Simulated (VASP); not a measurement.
# CsBr (P1) in VASP: a series of runs

Runs on CsBr. Level: PBEsol. Tasks: single point.

All numbers are computed with VASP 6.6.1; they aren't measurements. Logs are shortened: lines on timing, memory, paths and dates and some standing lists are left out, and cuts for length are marked.

## Step 1: The cell of the first run

The typed cell holds 16 atoms: a = 8.572 Å, b = 8.572 Å, c = 8.572 Å, α = 90.00°, β = 90.00°, γ = 90.00°.

## Step 2: Single point, PBEsol (dynamics (nve) at 200 K, volume x 1.0, from the last frame before)

Contents of INCAR:

```
  PREC = Accurate
  ENCUT = 520
  EDIFF = 1E-6
  ISMEAR = -1
  SIGMA = 0.02
  LREAL = Auto
  LASPH = True
  NELM = 80
  ALGO = Normal
  ISIF = 2
  LWAVE = False
  LCHARG = False
  GGA = PS
  NBANDS = 78
```

Contents of KPOINTS:

```
regular mesh
0
Gamma
  1 1 1
```

Contents of POSCAR:

```
CsBr
1.0
    8.5720000000      0.0000000000      0.0000000000
    0.0000000000     -8.5720000000      0.0000000000
    0.0000000000      0.0000000000     -8.5720000000
Cs Br
8 8
Direct
    0.0059549697      0.5232880308      0.4883234951
   -0.0314951003      0.4859633691     -0.0099515866
    0.0137012366     -0.0040477135      0.5053218619
    0.0004921839     -0.0020727951      0.0046495567
    0.4977600327      0.5054598693      0.5116923705
    0.5054050397      0.5116058096      0.0060885441
    0.4839640691      0.0039627858      0.5054841344
    0.5069885674      0.0048258283     -0.0022855810
    0.2719714186      0.2629884508      0.2279849510
    0.2297774148      0.2599319879      0.7539393374
    0.2429875175      0.7294888007      0.2676377741
    0.2572510499      0.7522727485      0.7336287914
    0.7593132291      0.2298808913      0.2646906206
    0.7514666356      0.2340568129      0.7372081195
    0.7592978301      0.7556175922      0.2466966869
    0.7565919272      0.7275512133      0.7527067196
```

Potentials or basis: VASP PAW PBE potentials, release 64 (Cs_sv, Br).

Run with:

```console
$ cat potpaw_PBE.64/Cs_sv/POTCAR potpaw_PBE.64/Br/POTCAR > POTCAR
$ mpirun -np 1 vasp_gam > vasp.out
```

OUTCAR:

```text
PREC = Accurate
   ENCUT = 520
   EDIFF = 1E-6
   ISMEAR = -1
   LREAL = Auto
   LASPH = True
   NELM = 80
   ISIF = 2
   GGA = PS

 ion  position               nearest neighbor table
   1  0.006  0.523  0.488-
   2  0.969  0.486  0.990-
   3  0.014  0.996  0.505-
   4  0.000  0.998  0.005-
   5  0.498  0.505  0.512-
   6  0.505  0.512  0.006-
   7  0.484  0.004  0.505-
   8  0.507  0.005  0.998-
   9  0.272  0.263  0.228-
  10  0.230  0.260  0.754-
  11  0.243  0.729  0.268-
  12  0.257  0.752  0.734-
  13  0.759  0.230  0.265-
  14  0.751  0.234  0.737-
  15  0.759  0.756  0.247-
  16  0.757  0.728  0.753-

  LATTYP: Found a simple cubic cell.
 ALAT       =     8.5720000000

  Lattice vectors:

 A1 = (   8.5720000000,   0.0000000000,   0.0000000000)
 A2 = (   0.0000000000,  -8.5720000000,   0.0000000000)
 A3 = (   0.0000000000,   0.0000000000,  -8.5720000000)

Analysis of symmetry for initial positions (statically):
=====================================================================
 Subroutine PRICEL returns:
 Original cell was already a primitive cell.

 Routine SETGRP: Setting up the symmetry group for a
 simple cubic supercell.

 Subroutine GETGRP returns: Found  1 space group operations
 (whereof  1 operations were pure point group operations)
 out of a pool of 48 trial point group operations.

The static configuration has the point symmetry C_1 .

Analysis of symmetry for dynamics (positions and initial velocities):
=====================================================================
 Subroutine PRICEL returns:
 Original cell was already a primitive cell.

 Routine SETGRP: Setting up the symmetry group for a
 simple cubic supercell.

 Subroutine GETGRP returns: Found  1 space group operations
 (whereof  1 operations were pure point group operations)
 out of a pool of 48 trial point group operations.

The dynamic configuration has the point symmetry C_1 .

 Subroutine INISYM returns: Found  1 space group operations
 (whereof  1 operations are pure point group operations),
 and found     1 'primitive' translations

----------------------------------------------------------------------------------------

                                     Primitive cell

  volume of cell :     629.8636

  direct lattice vectors                    reciprocal lattice vectors
     8.572000000  0.000000000  0.000000000     0.116658889  0.000000000  0.000000000
     0.000000000 -8.572000000  0.000000000     0.000000000 -0.116658889  0.000000000
     0.000000000  0.000000000 -8.572000000     0.000000000  0.000000000 -0.116658889

  length of vectors
     8.572000000  8.572000000  8.572000000     0.116658889  0.116658889  0.116658889

  position of ions in fractional coordinates (direct lattice)
     0.005954970  0.523288031  0.488323495
     0.968504900  0.485963369  0.990048413
     0.013701237  0.995952286  0.505321862
     0.000492184  0.997927205  0.004649557
     0.497760033  0.505459869  0.511692371
     0.505405040  0.511605810  0.006088544
     0.483964069  0.003962786  0.505484134
     0.506988567  0.004825828  0.997714419
     0.271971419  0.262988451  0.227984951
     0.229777415  0.259931988  0.753939337
     0.242987517  0.729488801  0.267637774
     0.257251050  0.752272748  0.733628791
     0.759313229  0.229880891  0.264690621
     0.751466636  0.234056813  0.737208119
     0.759297830  0.755617592  0.246696687
     0.756591927  0.727551213  0.752706720

  ion indices of the primitive-cell ions
   primitive index   ion index
                 1           1
                 2           2
                 3           3
                 4           4
                 5           5
                 6           6
                 7           7
                 8           8
                 9           9
                10          10
                11          11
                12          12
                13          13
                14          14
                15          15
                16          16

----------------------------------------------------------------------------------------

 KPOINTS: regular mesh

Automatic generation of k-mesh.
 Grid dimensions read from file:
 generate k-points for:    1    1    1

 Generating k-lattice:

  Cartesian coordinates                     Fractional coordinates (reciprocal lattice)
     0.116658889  0.000000000  0.000000000     1.000000000  0.000000000  0.000000000
     0.000000000 -0.116658889  0.000000000     0.000000000  1.000000000  0.000000000
     0.000000000  0.000000000 -0.116658889     0.000000000  0.000000000  1.000000000

  Length of vectors
     0.116658889  0.116658889  0.116658889

  Shift w.r.t. Gamma in fractional coordinates (k-lattice)
     0.000000000  0.000000000  0.000000000

 Subroutine IBZKPT returns following result:
 ===========================================

 Found      1 irreducible k-points:

 Following reciprocal coordinates:
            Coordinates               Weight
  0.000000  0.000000  0.000000      1.000000
   k-points           NKPTS =      1   k-points in BZ     NKDIM =      1   number of bands    NBANDS=     78
   number of dos      NEDOS =    301   number of ions     NIONS =     16
   total plane-waves  NPLWV = 262144
   dimension x,y,z NGX =    64 NGY =   64 NGZ =   64
   dimension x,y,z NGXF=   128 NGYF=  128 NGZF=  128
   ions per type =               8   8
   NGX,Y,Z   is equivalent  to a cutoff of  12.41, 12.41, 12.41 a.u.
   NGXF,Y,Z  is equivalent  to a cutoff of  24.82, 24.82, 24.82 a.u.
 SYSTEM =  unknown system
   PREC   = accura    normal or accurate (medium, high low for compatibility)
   ISTART =      0    job   : 0-new  1-cont  2-samecut
   ICHARG =      2    charge: 1-file 2-atom 10-const
   ISPIN  =      1    spin polarized calculation?
   LNONCOLLINEAR =      F non collinear calculations
   LSORBIT =      F    spin-orbit coupling
   LASPH  =      T    aspherical Exc in radial PAW
   ENCUT  =  520.0 eV  38.22 Ry    6.18 a.u.  15.94 15.94 15.94*2*pi/ulx,y,z
   NELM   =     80;   NELMIN=  2; NELMDL= -5     # of ELM steps
   EDIFF  = 0.1E-05   stopping-criterion for ELM
   LREAL  =      T    real-space projection
   EDIFFG = 0.1E-04   stopping-criterion for IOM
   NSW    =      0    number of steps for IOM
   IBRION =     -1    ionic relax: 0-MD 1-quasi-New 2-CG
   NFREE  =      0    steps in history (QN), initial steepest desc. (CG)
   ISIF   =      2    stress and relaxation
   ISYM   =      2    0-nonsym 1-usesym 2-fastsym
   POTIM  = 0.5000    time-step for ionic-motion
   TEBEG  =    0.0;   TEEND  =   0.0 temperature during run
   PSTRESS=    0.0 pullay stress
   NELECT =     128.0000    total number of electrons
   NUPDOWN=      -1.0000    fix difference up-down
   EMIN   =  10.00;   EMAX   =-10.00  energy-range for DOS
   EFERMI =   0.00;   METHOD = LEGACY
   ISMEAR =    -1;   SIGMA  =   0.02  broadening in eV -4-tet -1-fermi 0-gaus
   EFERMI_NEDOS =   21; number of points for ismear=-14 and -15
   IALGO  =     38    algorithm
   IMIX   =      4    mixing-type and parameters
     AMIX     =   0.40;   BMIX     =  1.00
     AMIX_MAG =   1.60;   BMIX_MAG =  1.00
  volume/ion in A,a.u.               =      39.37       265.66
  Fermi-wavevector in a.u.,A,eV,Ry     =   0.962489  1.818841 12.604247  0.926386
  Thomas-Fermi vector in A             =   2.091953
   LORBIT       =      0    0 simple, 1 ext, 2 COOP (PROOUT), +10 PAW based schemes
   GGA     = PS    functional components
   LHFCALC =     F    Hartree Fock is set to
   AEXX    =    0.0000 exact exchange contribution
   IVDW    =     0    specifies the selected vdW correction
   LEPSILON=     F    determine dielectric tensor
   LRPA    =     F    only Hartree local field effects (RPA)
 non-spin polarized calculation
  energy-cutoff  :      520.00
  volume of cell :      629.86
 maximum number of plane-waves:      8536
 NGX is ok and might be reduce to    64
   NGX = 31   NGY = 31   NGZ = 31

 number of electron     127.9999995 magnetization

 Free energy of the ion-electron system (eV)
  ---------------------------------------------------
  ext. energy  EPLUGINS =         0.00000000
  ---------------------------------------------------
  free energy    TOTEN  =       -49.14344202 eV

  energy without entropy =      -49.14344202  energy(sigma->0) =      -49.14344202

 E-fermi :   0.2833     XC(G=0):  -8.2350

 val. band max:       -0.2773281871   @ k =   0.0000   0.0000   0.0000
 cond. band min:       3.9412145586   @ k =   0.0000   0.0000   0.0000
 fundamental gap:      4.2185427456
 Fermi energy:         0.2832827913

 k-point     1 :       0.0000    0.0000    0.0000
  band No.  band energies     occupation
      1     -20.2472      2.00000
      2     -20.1698      2.00000
      3     -20.1577      2.00000
      4     -20.1446      2.00000
      5     -20.0469      2.00000
      6     -20.0449      2.00000
      7     -20.0434      2.00000
      8     -19.9098      2.00000
      9     -12.7810      2.00000
     10     -12.7553      2.00000
     11     -12.7198      2.00000
     12     -12.6394      2.00000
     13     -12.6108      2.00000
     14     -12.5599      2.00000
     15     -12.5337      2.00000
     16     -12.4479      2.00000
     17      -7.4197      2.00000
     18      -7.3978      2.00000
     19      -7.3845      2.00000
     20      -7.3729      2.00000
     21      -7.3645      2.00000
     22      -7.3541      2.00000
     23      -7.2143      2.00000
     24      -7.1730      2.00000
     25      -7.1652      2.00000
     26      -7.1317      2.00000
     27      -7.1102      2.00000
     28      -7.0901      2.00000
     29      -6.7875      2.00000
     30      -6.7751      2.00000
     31      -6.7678      2.00000
     32      -6.6638      2.00000
     33      -6.6544      2.00000
     34      -6.6514      2.00000
     35      -6.6473      2.00000
     36      -6.6360      2.00000
     37      -6.6157      2.00000
     38      -6.5319      2.00000
     39      -6.5140      2.00000
     40      -6.5020      2.00000
     41      -1.7112      2.00000
     42      -1.6998      2.00000
     43      -1.6893      2.00000
     44      -1.5491      2.00000
     45      -1.5364      2.00000
     46      -1.5208      2.00000
     47      -0.9432      2.00000
     48      -0.9274      2.00000
     49      -0.9147      2.00000
     50      -0.9031      2.00000
     51      -0.8899      2.00000
     52      -0.8863      2.00000
     53      -0.6135      2.00000
     54      -0.5637      2.00000
     55      -0.5548      2.00000
     56      -0.5343      2.00000
     57      -0.5305      2.00000
     58      -0.5219      2.00000
     59      -0.3204      2.00000
     60      -0.3161      2.00000
     61      -0.2990      2.00000
     62      -0.2874      2.00000
     63      -0.2837      2.00000
     64      -0.2773      2.00000
     65       3.9412      0.00000
     66       4.4375      0.00000
     67       4.4759      0.00000
     68       4.7828      0.00000
     69       4.7929      0.00000
     70       4.8102      0.00000
     71       4.9609      0.00000
     72       5.0006      0.00000
     73       5.0189      0.00000
     74       5.4100      0.00000
     75       5.4148      0.00000
     76       5.4529      0.00000
 [bands above 76 left out]

------------------------ aborting loop because EDIFF is reached ----------------------------------------

  FORCE on cell =-STRESS in cart. coord.  units (eV):
  Direction    XX          YY          ZZ          XY          YZ          ZX
  --------------------------------------------------------------------------------------
  -------------------------------------------------------------------------------------
  Total        3.0897975      3.0928359      3.1168693     -0.2056033     -0.5161511      0.4322033
  in kB        7.8594854      7.8672140      7.9283478     -0.5229910     -1.3129280      1.0993909
  external PRESSURE =       7.8850157 kB  Pullay stress =       0.0000000 kB

 VOLUME and BASIS-vectors are now :
 -----------------------------------------------------------------------------
  energy-cutoff  :      520.00
  volume of cell :      629.86
      direct lattice vectors                 reciprocal lattice vectors
     8.572000000  0.000000000  0.000000000     0.116658889  0.000000000  0.000000000
     0.000000000 -8.572000000  0.000000000     0.000000000 -0.116658889  0.000000000
     0.000000000  0.000000000 -8.572000000     0.000000000  0.000000000 -0.116658889

 POSITION                                       TOTAL-FORCE (eV/Angst)
 -----------------------------------------------------------------------------------
      0.05105     -4.48563     -4.18591        -0.187651      0.358853     -0.139437
      8.30202     -4.16568     -8.48669         0.223756      0.052699     -0.130812
      0.11745     -8.53730     -4.33162        -0.150611     -0.148128      0.031326
      0.00422     -8.55423     -0.03986         0.057032      0.007668      0.000528
      4.26680     -4.33280     -4.38623         0.076719      0.128308      0.075251
      4.33233     -4.38548     -0.05219        -0.133249      0.038016     -0.010130
      4.14854     -0.03397     -4.33301         0.127039     -0.071820      0.112882
      4.34591     -0.04137     -8.55241        -0.012521     -0.035190     -0.010025
      2.33134     -2.25434     -1.95429        -0.048637      0.177838     -0.088549
      1.96965     -2.22814     -6.46277         0.109521      0.028132      0.053825
      2.08289     -6.25318     -2.29419         0.216284     -0.265083      0.324458
      2.20516     -6.44848     -6.28867         0.032852     -0.039324     -0.282372
      6.50883     -1.97054     -2.26893         0.005122     -0.097810      0.110621
      6.44157     -2.00634     -6.31935        -0.122153      0.055345     -0.119971
      6.50870     -6.47715     -2.11468        -0.157133      0.007677      0.018648
      6.48551     -6.23657     -6.45220        -0.036371     -0.197180      0.053756
 -----------------------------------------------------------------------------------
    total drift:                               -0.001367      0.003200     -0.001015

  FREE ENERGIE OF THE ION-ELECTRON SYSTEM (eV)
  ---------------------------------------------------
  free  energy   TOTEN  =       -49.1434420183 eV

  energy  without entropy=      -49.1434420183  energy(sigma->0) =      -49.14344202
```

It took 62 s on 1 thread of AMD EPYC 7R13 (Zen 3), shared host; peak memory 0.49 GiB.

Results:

```
Free energy            : -49.1434 eV
Pressure               : 0.8 GPa
Largest force          : 0.472 eV/Å
Band gap on the k mesh : 4.22 eV
```

Forces on the atoms (eV/Å):
```
Cs  -0.188  0.359 -0.139
Cs   0.224  0.053 -0.131
Cs  -0.151 -0.148  0.031
Cs   0.057  0.008  0.001
Cs   0.077  0.128  0.075
Cs  -0.133  0.038 -0.010
Cs   0.127 -0.072  0.113
Cs  -0.013 -0.035 -0.010
Br  -0.049  0.178 -0.089
Br   0.110  0.028  0.054
Br   0.216 -0.265  0.324
Br   0.033 -0.039 -0.282
Br   0.005 -0.098  0.111
Br  -0.122  0.055 -0.120
Br  -0.157  0.008  0.019
Br  -0.036 -0.197  0.054
```

Stress tensor (GPa, compression positive):
```
 0.79 -0.05  0.11
-0.05  0.79 -0.13
 0.11 -0.13  0.79
```

Levels at points of the mesh, in eV from the valence-band top:
```
           k point  band 60  band 61  band 62  band 63  band 64  band 65  band 66  band 67  band 68  band 69
(0.00, 0.00, 0.00)    -0.04    -0.02    -0.01    -0.01     0.00     4.22     4.71     4.75     5.06     5.07
```

Caveat: the k points lie up to 0.73 Å⁻¹ apart; the PAW data sets were made with another functional, which shifts forces and pressure a little; spin-orbit coupling is left out, which moves the levels of the heavy elements.

## Step 3: Single point, PBEsol (dynamics (nve) at 200 K, volume x 1.0, from the last frame before)

Contents of INCAR:

```
SYSTEM = CsBr
PREC = Accurate ; ENCUT = 520
EDIFF = 1E-7 ; ISMEAR = -1
SIGMA = 0.02 ; LREAL = Auto
LASPH = .True. ; NELM = 60
ALGO = Normal ; ISIF = 2
LWAVE = .False. ; LCHARG = .False.
GGA = PS ; NBANDS = 78
```

Contents of KPOINTS:

```
regular mesh
0
Gamma
  1 1 1
  0 0 0
```

Contents of POSCAR:

```
CsBr
1.0
    8.5720000000      0.0000000000      0.0000000000
    0.0000000000     -8.5720000000      0.0000000000
    0.0000000000      0.0000000000     -8.5720000000
Cs Br
8 8
Direct
    0.0043952403      0.5256592394      0.4857309846
   -0.0412431171      0.4777005366     -0.0116388241
    0.0165015166     -0.0020239151      0.5071240084
    0.0022594494     -0.0033264116      0.0070202986
    0.4986213252      0.5047826645      0.5155201820
    0.5044549697      0.5162089361      0.0094489034
    0.4793626925      0.0077560663      0.5052230518
    0.5100843444      0.0082502333     -0.0030943770
    0.2809245217      0.2616062762      0.2208329445
    0.2250144657      0.2635180821      0.7534728185
    0.2483735418      0.7306782548      0.2623320112
    0.2624687354      0.7552301680      0.7380613626
    0.7641942371      0.2241767382      0.2669662856
    0.7465095660      0.2235695287      0.7365668455
    0.7569025898      0.7581153756      0.2444007233
    0.7581324078      0.7248775082      0.7518611759
```

Potentials or basis: VASP PAW PBE potentials, release 64 (Cs_sv, Br).

Run with:

```console
$ cat potpaw_PBE.64/Cs_sv/POTCAR potpaw_PBE.64/Br/POTCAR > POTCAR
$ mpirun -np 1 vasp_gam > vasp.out
```

Run time: 87 s. Hardware: 1 thread of AMD EPYC 7R13 (Zen 3), shared host; peak memory 0.49 GiB.

It converged, with:

| Property | Result |
| --- | --- |
| Free energy | -49.1226 eV |
| Pressure | 0.8 GPa |
| Largest force | 0.331 eV/Å |
| Band gap on the k mesh | 4.23 eV |

Forces on the atoms (eV/Å):
```
Cs  -0.113  0.294 -0.102
Cs   0.266  0.026 -0.151
Cs  -0.163 -0.096  0.029
Cs   0.081  0.046  0.017
Cs   0.046  0.105  0.091
Cs  -0.146 -0.001  0.030
Cs   0.142 -0.035  0.142
Cs  -0.028  0.028 -0.013
Br  -0.120  0.158 -0.166
Br   0.101  0.005  0.093
Br   0.121 -0.203  0.218
Br  -0.006 -0.015 -0.222
Br   0.022 -0.166  0.080
Br  -0.081 -0.016 -0.104
Br  -0.117  0.047 -0.021
Br  -0.005 -0.178  0.079
```

Stress tensor (GPa, compression positive):
```
 0.84 -0.05  0.14
-0.05  0.86 -0.14
 0.14 -0.14  0.82
```

Levels at points of the mesh, in eV from the valence-band top:
```tsv
k point	band 62	band 63	band 64	band 65	band 66	band 67
(0.00, 0.00, 0.00)	-0.02	-0.01	0.00	4.23	4.75	4.82
```

Caveat: the k points lie up to 0.73 Å⁻¹ apart; the PAW data sets were made with another functional, which shifts forces and pressure a little; spin-orbit coupling is left out, which moves the levels of the heavy elements.
